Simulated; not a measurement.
Could GeS$_{2}$ exist in this structure?

Plane-wave DFT with scalar-relativistic PAW potentials. The crystal relaxes under PBE to P4_2/nmc with a = 3.516 Å, c = 12.987 Å, 26.76 Å³/atom. No spin polarisation. This form isn't the usual stable structure of the compound.

```
CELL_PARAMETERS angstrom
3.51606 0.00000 0.00000
0.00000 3.51606 0.00000
0.00000 0.00000 12.98709
ATOMIC_POSITIONS crystal
Ge 0.00000 0.00000 0.50000
Ge 0.50000 0.50000 0.00000
S 0.00000 0.50000 0.89039
S 0.00000 0.50000 0.39039
S 0.50000 0.00000 0.60961
S 0.50000 0.00000 0.10961
```

**Question.** Test it against the elements, against displacements at the zone centre and against strain.

**Answer.**
- Energy over the elements: -0.287 eV/atom (PBE, standard states in the same functional, gases uncorrected)
- Optical modes at Γ: all 15 real, 32 to 451 cm⁻¹ (PBEsol, without the LO-TO term)
- Least eigenvalue of the elastic tensor: 3 GPa (PBEsol)

It passes all three tests. So it is a local minimum against everything tried and bound against the elements. Modes at other wave vectors, other structures and decomposition into other compounds weren't tested here. The modes and the tensor belong to cells relaxed at their own level (22.23 Å³/atom for the tensor), not to the cell shown; modes and shear constants soften as a cell grows, so the larger cell shown may fail a test that the smaller one passes.

The cell holds layers, and where no dispersion correction was added their binding is poorly described.

Run times: 7 timed runs behind this needed 0.92 s to 3.5 min of wall time each (median 25 s), on 1 to 10 threads of various Arm Neoverse and Intel Xeon processors (where recorded). Among them: PBE cell relaxation (6 atoms), 36 s on one thread; PBEsol phonon run, 2.4 min on 2 threads; PBEsol elastic-constant run (6 atoms), 3.5 min on 2 threads. The times give a sense of scale, and aren't a controlled comparison. Some hosts were shared with other jobs. The program was a development build.
